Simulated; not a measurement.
Ta$_{2}$CS$_{2}$: input, output and frames of a trajectory

These are results of DFT PBE+D3(BJ), scalar-relativistic, plane waves, PAW, not measurements. The runs took a 420 eV cutoff, a shifted (0.0, 0.0, 0.5 steps) 3×3×2 mesh and Fermi–Dirac smearing (0.37 eV). The mesh is coarse. Spin–orbit coupling is left out, which can shift energies with elements as heavy as these. No spin polarisation.

20 atoms, starting at 1.12 times the perfect crystal's volume (space group P-3m1); Langevin thermostat at 4300 K (friction 0.02 fs⁻¹), fixed cell; 77 steps of 2 fs. The run is short and not equilibrated.

The calculation finished and met its thresholds.

It took 13 min on 4 threads of Arm Neoverse V1 (shared host), peak memory 1.3 GiB.

Command:
```bash
dft run input.yaml --threads 4 --pin off --max-ram 9216MiB --backend cpu --events-out ev --progress --plain --runs-dir out
```

Input:
```yaml
crystal:
  lattice:
    - [3.3787277426, -5.8521281153, 0.0]
    - [3.3787277427, 5.8521281152, 0.0]
    - [0.0, 0.0, 8.7752325477]
  atoms:
    - { symbol: Ta, position: [0.6699538051, 0.3202604501, 0.8732868081] }
    - { symbol: Ta, position: [0.1660914446, 0.3011131881, 0.8542564852] }
    - { symbol: Ta, position: [0.6135272672, 0.7869708548, 0.8157384771] }
    - { symbol: Ta, position: [0.1727788374, 0.8101965248, 0.875185444] }
    - { symbol: Ta, position: [0.3542957019, 0.1840424025, 0.153686682] }
    - { symbol: Ta, position: [0.8376080389, 0.1614409854, 0.1479702806] }
    - { symbol: Ta, position: [0.3562529082, 0.6700727901, 0.1364660211] }
    - { symbol: Ta, position: [0.8146420597, 0.6908923451, 0.1626817123] }
    - { symbol: C, position: [-0.0074748768, 0.4976565584, 0.0283483173] }
    - { symbol: C, position: [0.490334162, 0.4953772755, 0.0097935051] }
    - { symbol: C, position: [-0.0002216493, -0.0063397258, 0.0093202213] }
    - { symbol: C, position: [0.5183122238, -0.0102183593, -0.0018756911] }
    - { symbol: S, position: [0.3081324468, 0.107855609, 0.6952859217] }
    - { symbol: S, position: [0.830443314, 0.1449729177, 0.6896136872] }
    - { symbol: S, position: [0.2792468321, 0.6012955829, 0.6502069116] }
    - { symbol: S, position: [0.8199720688, 0.6798950001, 0.66318064] }
    - { symbol: S, position: [0.661687107, 0.3174697112, 0.3242789376] }
    - { symbol: S, position: [0.1928917314, 0.3248797115, 0.3393956381] }
    - { symbol: S, position: [0.609535173, 0.8305826425, 0.3515628808] }
    - { symbol: S, position: [0.1456622439, 0.8278822573, 0.345978053] }
basis:
  ecutwfc: 420
kpoints:
  mp_grid: { grid: [3, 3, 2], shift: [0.0, 0.0, 0.5] }
hamiltonian:
  xc: pbe
  dispersion: d3bj
scf:
  occupations: { method: fermi_dirac, width: 0.3705 }
  lower_state_search: "off"
  convergence: { dr2_threshold: 1.0e-07 }
output:
  forces: true
  stress: true
md:
  timestep: 2.0
  n_steps: 77
  ensemble: nvt_langevin
  temperature: 4300.0
  initial_velocities: maxwell_boltzmann
  seed: 34075
  friction: 0.02
```

Output (its end):
```
...
Internal energy: -87694.123857 eV  (E = F + TS)
E sigma→0 (E₀):  -87695.848717 eV
Entropy (-TS):   -3.449720 eV (-172.486 meV/atom)
Fermi energy:    11.303344 eV
--- Per-component energies (eV) ---
  E_band       = -1422.858617
  E_kinetic    = 4124.671820
  E_local      = -13245.733875  (includes V_loc(G=0)·N_el)
  E_nonlocal   = 451.806824
  E_hartree    = 5391.092317
  E_xc         = -2713.587220
  E_vxc        = -2565.801144  (∫ρ·V_xc dr)
  E_paw        = -72371.160584  (= ΣΔE_a)
  E_vpaw       = -969.984991  (= ΣTr[D̂ρ^β])
  E_aug_tail   = 0.001245  (compensation charges beyond the density's cutoff)
  E_ewald      = -9323.530399
  E_disp       = -7.683985  (pairwise vdW)
  E_smearing   = -3.449720  (= −TS)
  E_closure    = 0.000000  (closes the sum)
  Σ components = -87697.573577   (vs F -87697.573577, Δ=0.00e0)
--- Forces (eV/Å), atoms counted from 1 ---
  atom   1  Ta     2.94224833    -4.16731443    -1.26477494
  atom   2  Ta    -3.55609079     2.10138596    -3.65598069
  atom   3  Ta    -1.33424009     0.56177233    -1.06568736
  atom   4  Ta     1.34157445     0.36047318    -1.81746273
  atom   5  Ta    -3.27130138    -1.30847263     4.79328671
  atom   6  Ta     2.07543470     0.95272545     1.68295559
  atom   7  Ta     0.13523878     1.60129068     1.23159344
  atom   8  Ta    -1.41113554    -0.34609566     1.86858093
  atom   9  C     -1.55834722    -0.16964153    -0.52492133
  atom  10  C      4.00128424    -0.45172167     0.83265493
  atom  11  C      2.19350315    -0.34777638    -0.77883725
  atom  12  C     -1.21260958     0.47977804    -1.57846098
  atom  13  S     -0.73952403     1.35446031    -0.09380534
  atom  14  S      1.01976313    -0.74860579    -0.42868120
  atom  15  S     -0.57145786     0.57823397     2.75774225
  atom  16  S      0.47949049     1.14549254     2.91558852
  atom  17  S     -1.43628462    -0.07943936    -0.16775139
  atom  18  S      0.66894987    -2.08062911    -0.92080496
  atom  19  S      0.80847223    -0.52464766    -0.92490328
  atom  20  S     -0.57500783     1.08872748    -2.86027112
  max |Σ_I F_I| component: 5.98e-5 eV/Å
--- Stress (GPa, compression-positive) ---
       -5.143450      -0.396812      -1.840303
       -0.396812      -4.361971      -3.877748
       -1.840304      -3.877748      -5.839499
  P = ⅓ Tr σ = -5.1150 GPa (-51.150 kbar)
--- MD trajectory: 77 steps, t = 0.0 → 154.0 fs ---
  final state: T = 4314.4 K   F+E_penalty+E_count = -87697.57357707 eV   E_kin = 11.153676 eV
```

Frames along the run (Å, eV/Å; dE is the potential energy from the first frame):

```xyz
20
Lattice="3.379 -5.852 0.000 3.379 5.852 0.000 0.000 0.000 8.775" Properties=species:S:1:pos:R:3:forces:R:3 pbc="T T T" time_fs=0.00 dE_eV=0.0000 T_K=4085
Ta    3.346   -2.046    7.663   -0.096    0.895    0.684
Ta    1.579    0.790    7.496    0.017    0.033    2.412
Ta    4.732    1.015    7.158   -0.477   -0.105    3.156
Ta    3.321    3.730    7.680   -1.076    1.090    1.301
Ta    1.819   -0.996    1.349   -1.685   -0.079   -1.076
Ta    3.376   -3.957    1.298   -0.113   -0.357   -0.927
Ta    3.468    1.837    1.198   -1.399    1.257    0.311
Ta    5.087   -0.724    1.428    0.547   -1.087   -1.304
C     1.656    2.956    0.249   -0.037   -0.351   -1.076
C     3.330    0.030    0.086    0.461   -1.040   -1.140
C    -0.022   -0.036    0.082   -0.049   -0.473    0.228
C     1.717   -3.093   -0.016   -0.299    0.831    0.375
S     1.406   -1.172    6.101    1.845    0.355   -0.992
S     3.296   -4.011    6.052    0.159    1.108   -0.594
S     2.975    1.885    5.706    1.042    0.330    1.624
S     5.068   -0.820    5.820   -0.679   -2.152    0.733
S     3.308   -2.014    2.846    1.012   -0.025    0.672
S     1.749    0.772    2.978   -0.484    1.239   -1.224
S     4.866    1.294    3.085    1.313   -1.511   -1.363
S     3.289    3.992    3.036   -0.003    0.042   -1.800
20
Lattice="3.379 -5.852 0.000 3.379 5.852 0.000 0.000 0.000 8.775" Properties=species:S:1:pos:R:3:forces:R:3 pbc="T T T" time_fs=16.00 dE_eV=3.8926 T_K=2804
Ta    3.318   -2.115    7.683   -1.858    4.304    0.716
Ta    1.605    0.852    7.524   -0.563   -1.545    2.464
Ta    4.830    0.956    7.073   -3.318    0.131    5.521
Ta    3.305    3.647    7.581   -1.099    0.974    2.196
Ta    1.741   -1.052    1.436   -1.274    1.381   -1.366
Ta    3.338   -3.934    1.248   -0.845   -0.718    0.045
Ta    3.407    1.891    1.210   -2.034    2.356   -0.846
Ta    5.072   -0.594    1.453    0.277   -1.490   -1.593
C     1.336    2.761   -0.110    3.909   -0.675    1.685
C     3.430    0.244    0.118   -0.736   -3.247   -1.537
C    -0.116   -0.209    0.006    0.413    1.112    0.429
C     1.746   -2.959    0.056   -1.136   -0.254    0.530
S     1.438   -1.388    6.084    1.736    2.182   -1.245
S     3.167   -3.848    6.220    2.736   -0.297   -4.114
S     2.816    1.927    5.777    1.872   -0.118    0.439
S     5.126   -0.825    5.849   -0.683   -2.993   -0.904
S     3.250   -2.036    2.898    1.531   -0.469    0.134
S     1.881    0.848    3.141   -1.163    0.828   -2.457
S     4.668    1.191    2.962    2.673   -0.512    1.278
S     3.339    4.341    3.107   -0.434   -0.949   -1.375
20
Lattice="3.379 -5.852 0.000 3.379 5.852 0.000 0.000 0.000 8.775" Properties=species:S:1:pos:R:3:forces:R:3 pbc="T T T" time_fs=30.00 dE_eV=4.4275 T_K=3445
Ta    3.264   -2.132    7.654   -0.135    4.057    3.483
Ta    1.679    0.889    7.610   -1.415   -2.067    0.803
Ta    4.868    0.890    7.048   -2.090    0.801    4.713
Ta    3.258    3.549    7.538   -0.049    2.494    2.547
Ta    1.689   -1.068    1.477   -0.668    1.601   -1.908
Ta    3.269   -3.954    1.130    0.098    0.125    0.519
Ta    3.373    1.961    1.207   -2.709    0.006   -2.857
Ta    5.037   -0.527    1.460    0.022   -3.169   -3.358
C     1.601    2.678   -0.049   -0.312    1.531    1.114
C     3.287   -0.038   -0.234    1.194    0.261    2.446
C    -0.064   -0.132    0.093   -0.066    0.867   -0.101
C     1.620   -2.965    0.086   -0.225    0.142   -0.221
S     1.489   -1.327    6.112    0.775    1.850   -0.891
S     3.279   -3.795    6.271    0.925   -3.098   -5.371
S     2.907    2.048    5.815    1.420   -1.765   -0.575
S     4.912   -0.954    5.851    0.010   -2.188   -0.811
S     3.189   -2.059    2.915    1.627   -0.264   -0.087
S     1.871    1.035    3.334   -0.806    0.015   -3.074
S     4.654    1.201    2.817    3.115    0.196    4.206
S     3.336    4.499    3.080   -0.711   -1.396   -0.575
20
Lattice="3.379 -5.852 0.000 3.379 5.852 0.000 0.000 0.000 8.775" Properties=species:S:1:pos:R:3:forces:R:3 pbc="T T T" time_fs=46.00 dE_eV=5.1202 T_K=4371
Ta    3.130   -2.150    7.587   -0.076    0.529    0.481
Ta    1.794    0.925    7.659   -3.575   -1.305    0.271
Ta    4.800    0.797    7.063    0.153   -0.697    3.001
Ta    3.226    3.457    7.585    2.279    6.243   -0.146
Ta    1.661   -1.043    1.476   -0.677    2.329   -3.087
Ta    3.182   -3.971    1.081    1.004    0.732    0.220
Ta    3.339    2.066    1.187    0.432   -3.440    4.015
Ta    5.064   -0.509    1.427   -0.164   -3.754   -3.172
C     1.916    2.846    0.147   -6.106    0.654   -0.787
C     3.197   -0.249   -0.244    2.153    1.104    2.754
C    -0.104   -0.037    0.025    0.004   -0.373    0.119
C     1.444   -3.177   -0.024    2.345    1.647   -0.895
S     1.581   -1.113    6.002   -0.614    0.082    0.756
S     3.388   -4.011    6.118   -0.724   -0.936   -1.476
S     3.030    2.049    5.905    0.956   -2.542   -2.841
S     4.650   -1.224    5.801    1.115    0.648    0.585
S     3.145   -2.161    2.707    2.339    0.515    1.712
S     1.740    1.241    3.294   -0.212   -0.769   -2.917
S     4.833    1.173    2.882    0.829    0.857    1.523
S     3.385    4.474    3.038   -1.463   -1.525   -0.117
20
Lattice="3.379 -5.852 0.000 3.379 5.852 0.000 0.000 0.000 8.775" Properties=species:S:1:pos:R:3:forces:R:3 pbc="T T T" time_fs=62.00 dE_eV=4.2201 T_K=3732
Ta    3.046   -2.070    7.486    0.791    0.555    0.812
Ta    1.880    0.939    7.667   -4.419   -1.672    1.723
Ta    4.710    0.696    7.131    2.041   -0.605    2.400
Ta    3.198    3.413    7.640   -0.129    4.792   -0.206
Ta    1.665   -0.932    1.440   -0.424    1.020   -1.513
Ta    3.090   -3.972    1.086    1.755    0.280   -0.812
Ta    3.327    2.060    1.181    0.072   -1.657    1.580
Ta    5.111   -0.610    1.356   -1.106   -1.766   -1.438
C     1.380    2.923    0.115    1.356   -0.352   -1.240
C     3.282   -0.285    0.160    0.401    1.911   -1.439
C    -0.195    0.022   -0.166    0.434   -0.979    1.102
C     1.645   -3.176   -0.216   -1.868    0.451    1.087
S     1.557   -0.752    5.937   -0.502   -2.358    0.720
S     3.260   -4.349    5.777   -1.000    0.861    1.463
S     2.992    1.903    5.886    1.663   -0.060   -2.033
S     4.572   -1.488    5.827    1.908    1.758   -0.124
S     3.188   -2.146    2.693    0.882    1.771    1.194
S     1.691    1.592    2.988    0.062   -2.275   -1.566
S     5.150    1.179    3.021   -1.404   -0.641   -1.239
S     3.350    4.264    2.966   -0.513   -1.035   -0.472
20
Lattice="3.379 -5.852 0.000 3.379 5.852 0.000 0.000 0.000 8.775" Properties=species:S:1:pos:R:3:forces:R:3 pbc="T T T" time_fs=76.00 dE_eV=5.5834 T_K=2616
Ta    3.012   -1.939    7.390    0.249   -0.228    2.301
Ta    1.871    0.924    7.659   -2.937   -0.628    1.333
Ta    4.695    0.691    7.172    1.712    0.333    1.315
Ta    3.140    3.419    7.633   -0.422    3.480   -0.900
Ta    1.698   -0.835    1.372    0.066   -0.232   -0.229
Ta    3.038   -3.986    1.085    2.417    1.320   -2.657
Ta    3.376    2.057    1.186    0.075   -1.426    0.806
Ta    5.149   -0.671    1.259   -1.369   -2.050    1.041
C     1.182    2.791   -0.088    2.795    0.700   -0.545
C     3.461   -0.174    0.172   -2.104    1.158   -1.768
C    -0.202   -0.209   -0.130    1.527    1.036    0.159
C     1.640   -3.067   -0.292   -1.739   -0.538    1.555
S     1.497   -0.613    5.980   -0.660   -3.326   -0.935
S     3.195   -4.389    5.663   -1.088    0.723    1.783
S     2.975    1.921    5.703    1.737   -0.412    1.043
S     4.609   -1.595    5.842    2.192    2.320   -0.918
S     3.258   -2.077    2.968   -0.531    1.951   -1.792
S     1.588    1.727    2.850    0.279   -3.014   -1.189
S     5.322    1.240    2.949   -2.909   -1.809    0.464
S     3.304    3.977    2.862    0.707    0.642   -0.868
20
Lattice="3.379 -5.852 0.000 3.379 5.852 0.000 0.000 0.000 8.775" Properties=species:S:1:pos:R:3:forces:R:3 pbc="T T T" time_fs=92.00 dE_eV=4.8649 T_K=3095
Ta    3.033   -1.782    7.279   -1.646   -2.037    2.582
Ta    1.839    0.934    7.692   -5.437    0.986   -2.827
Ta    4.714    0.665    7.202    1.245    1.436    0.904
Ta    3.071    3.529    7.612    2.232    2.700    0.198
Ta    1.714   -0.742    1.306    0.009   -0.735    0.548
Ta    2.962   -3.995    1.051    4.555    1.120   -1.928
Ta    3.456    2.024    1.203   -1.055   -1.537    0.500
Ta    5.146   -0.721    1.225   -2.692   -1.431    0.536
C     1.198    2.925   -0.477    0.865   -0.920    2.383
C     3.290    0.025   -0.088    1.676   -2.013    2.609
C    -0.066   -0.181   -0.016    0.866    1.153   -0.259
C     1.573   -3.115   -0.110   -0.822    2.249   -1.717
S     1.311   -0.731    5.867    0.613   -1.428    0.828
S     3.005   -4.205    5.831    0.653    1.097    0.423
S     3.074    2.032    5.747    0.883   -1.813    0.881
S     4.846   -1.480    5.943    0.647    2.431   -2.035
S     3.347   -1.920    3.166   -0.660    1.277   -2.865
S     1.611    1.768    2.711   -0.865   -2.996   -0.459
S     5.190    1.205    2.887   -1.714   -1.463    0.490
S     3.363    3.878    2.810    0.648    1.922   -0.792
20
Lattice="3.379 -5.852 0.000 3.379 5.852 0.000 0.000 0.000 8.775" Properties=species:S:1:pos:R:3:forces:R:3 pbc="T T T" time_fs=108.00 dE_eV=3.9474 T_K=3807
Ta    2.962   -1.643    7.242   -0.117   -2.207    2.734
Ta    1.716    0.974    7.701   -2.580   -0.164   -1.106
Ta    4.715    0.680    7.220   -1.610   -0.467    3.746
Ta    3.090    3.708    7.626    1.893    2.156    0.352
Ta    1.695   -0.664    1.254    1.629   -1.205    0.632
Ta    2.899   -3.992    0.996    3.595    2.999   -0.644
Ta    3.461    2.020    1.213   -0.504    0.301   -1.528
Ta    5.142   -0.737    1.206   -2.161   -1.919   -0.333
C     1.274    2.967   -0.625   -1.008   -0.482    2.985
C     3.353    0.063    0.046   -0.271   -0.577   -0.159
C     0.071   -0.036    0.139   -1.184    0.687   -1.814
C     1.501   -2.718   -0.085    0.527   -0.385    0.262
S     1.167   -0.926    5.850    0.931    0.403    0.628
S     2.734   -3.989    6.126    4.506    2.923   -2.834
S     3.065    1.953    6.006    0.298   -0.741   -1.892
S     4.934   -1.223    5.887   -0.694    0.379   -1.388
S     3.412   -1.840    3.021   -0.377    0.399   -2.326
S     1.687    1.766    2.652   -1.894   -2.375    0.353
S     4.976    0.998    2.770    0.328    0.575    1.470
S     3.584    4.093    2.708   -1.306   -0.301    0.863
20
Lattice="3.379 -5.852 0.000 3.379 5.852 0.000 0.000 0.000 8.775" Properties=species:S:1:pos:R:3:forces:R:3 pbc="T T T" time_fs=124.00 dE_eV=5.1262 T_K=3023
Ta    2.832   -1.520    7.283    2.285   -3.091    3.246
Ta    1.668    1.014    7.619   -1.815    1.270    0.482
Ta    4.721    0.668    7.230    0.513    0.173    2.216
Ta    3.138    3.898    7.653   -2.208   -0.154    0.914
Ta    1.650   -0.610    1.218    3.751    1.556   -2.476
Ta    2.847   -3.949    0.920    3.698    4.598   -0.391
Ta    3.399    1.994    1.204   -1.471    0.751   -0.987
Ta    5.136   -0.722    1.229   -1.079   -2.871   -1.868
C     1.050    2.908   -0.363    2.092    0.403    0.631
C     3.435   -0.029    0.048   -1.421    1.572   -0.711
C     0.060    0.196    0.000   -2.123   -1.963   -1.011
C     1.366   -2.406    0.053    1.432   -2.327    0.103
S     1.102   -1.106    5.896    0.187    2.010   -1.683
S     2.618   -3.657    6.183    2.953   -0.014   -1.737
S     3.076    1.852    5.962   -0.028    0.919   -1.267
S     4.935   -1.163    5.832   -1.203   -0.013   -0.391
S     3.478   -1.775    2.759   -0.462   -0.220   -0.858
S     1.569    1.630    2.833    0.149   -1.181   -1.354
S     5.003    0.974    2.703   -0.253    1.882    2.705
S     3.783    4.325    2.653   -4.997   -3.298    4.438
20
Lattice="3.379 -5.852 0.000 3.379 5.852 0.000 0.000 0.000 8.775" Properties=species:S:1:pos:R:3:forces:R:3 pbc="T T T" time_fs=138.00 dE_eV=3.8705 T_K=3749
Ta    2.718   -1.443    7.392    5.038   -3.709    3.827
Ta    1.654    1.040    7.584   -2.811    3.096   -1.541
Ta    4.778    0.684    7.259    0.100    1.204    0.193
Ta    3.107    4.020    7.658   -2.213   -2.492    0.956
Ta    1.631   -0.541    1.162   -0.496   -0.967    2.013
Ta    2.882   -3.866    0.901    2.721    1.081    0.082
Ta    3.313    2.004    1.172   -1.290    1.123    0.271
Ta    5.117   -0.764    1.199   -1.065   -0.567   -0.372
C     1.069    3.086   -0.109    2.885   -0.419   -0.499
C     3.240    0.136   -0.066    1.444    0.912    0.901
C    -0.061   -0.032   -0.181   -1.074    3.015    1.040
C     1.344   -2.494    0.230    0.670   -0.656   -1.441
S     1.124   -1.162    5.976   -1.170    2.570   -4.243
S     2.798   -3.449    6.254    1.365   -3.306   -1.341
S     3.142    1.700    5.684   -0.393    0.452    1.392
S     4.879   -1.139    5.738   -0.724    0.384    1.244
S     3.531   -1.729    2.617   -1.871   -0.387    0.383
S     1.407    1.623    2.794    0.530   -1.580   -1.436
S     4.948    1.109    2.781   -0.030    0.273   -0.221
S     3.644    4.171    2.878   -1.617   -0.029   -1.208
20
Lattice="3.379 -5.852 0.000 3.379 5.852 0.000 0.000 0.000 8.775" Properties=species:S:1:pos:R:3:forces:R:3 pbc="T T T" time_fs=154.00 dE_eV=3.3157 T_K=4314
Ta    2.753   -1.430    7.501    2.942   -4.167   -1.265
Ta    1.645    1.169    7.608   -3.556    2.101   -3.656
Ta    4.852    0.747    7.291   -1.334    0.562   -1.066
Ta    3.067    4.083    7.720    1.342    0.360   -1.817
Ta    1.682   -0.554    1.028   -3.271   -1.308    4.793
Ta    2.988   -3.772    0.950    2.075    0.953    1.683
Ta    3.260    2.035    1.125    0.135    1.601    1.232
Ta    5.105   -0.815    1.182   -1.411   -0.346    1.869
C     1.621    3.048    0.063   -1.558   -0.170   -0.525
C     3.132    0.291   -0.120    4.001   -0.452    0.833
C    -0.296    0.228   -0.069    2.194   -0.348   -0.779
C     1.472   -2.589    0.165   -1.213    0.480   -1.578
S     1.235   -1.076    5.856   -0.740    1.354   -0.094
S     2.995   -3.596    6.213    1.020   -0.749   -0.429
S     3.297    1.551    5.405   -0.571    0.578    2.758
S     4.727   -1.233    5.661    0.479    1.145    2.916
S     3.393   -1.649    2.623   -1.436   -0.079   -0.168
S     1.350    1.638    2.744    0.669   -2.081   -0.921
S     4.858    1.210    2.781    0.808   -0.525   -0.925
S     3.400    3.980    3.060   -0.575    1.089   -2.860
```